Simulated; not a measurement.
SnAs under changes of volume

One of the cells (22.918 Å³/atom); the others are scaled copies at fixed shape and fractional positions:

```
Sn As
1.0
     0.00000    2.84050    2.84050
     2.84050    0.00000    2.84050
     2.84050    2.84050    0.00000
Sn As
1 1
Cartesian
  0.0000 0.0000 0.0000
  2.8405 2.8405 2.8405
```

* Program: an electronic-structure code
* Functional: LDA
* Potentials or basis: built-in PAW
* Cutoff: 420 eV (not typed: the program's choice for these potentials)
* k mesh: 8 × 8 × 8
* Occupations: fermi-dirac, width 0.05 eV
* Spin: no spin polarisation

```tsv
volume (Å³/atom)	energy over the lowest point (meV/atom)	pressure (GPa)
21.543	17.86	4.9
22.002	6.85	2.9
22.460	1.12	1.2
22.918	0.00	-0.4
23.377	?	?
23.835	9.86	-3.0
24.294	20.15	-4.2
```

What does the run at 23.377 Å³/atom give?

Energy over the lowest point 3.02 meV/atom; pressure -1.8 GPa.

Worked out: A Birch-Murnaghan fit of order 3 (a polynomial in V^(-2/3)) to the other rows has its minimum at 22.81 Å³/atom with B0 = V·E''(V) = 75 GPa and B' = 4.2. It gives 3.05 meV/atom at 23.377 Å³/atom, against the run's 3.02, and -dE/dV = -1.8 GPa, against -1.8.

Energies are extrapolated to zero smearing.

Caveats: the PAW data sets come from PBE, with cores solved anew for the run's functional, which leaves a small shift of forces and pressure.

Time and hardware: 7 timed runs behind this (LDA single point; inputs of 2 atoms) needed 0.83 to 1.5 s of wall time each (median 0.94 s), on 2 threads of AMD EPYC 7R13 (Zen 3). Launch command: `dft run input.yaml --threads 2 --pin off --max-ram 5632MiB --backend cpu --events-out ev --progress --plain --runs-dir out`. The hosts were shared with other jobs. The program was a development build.
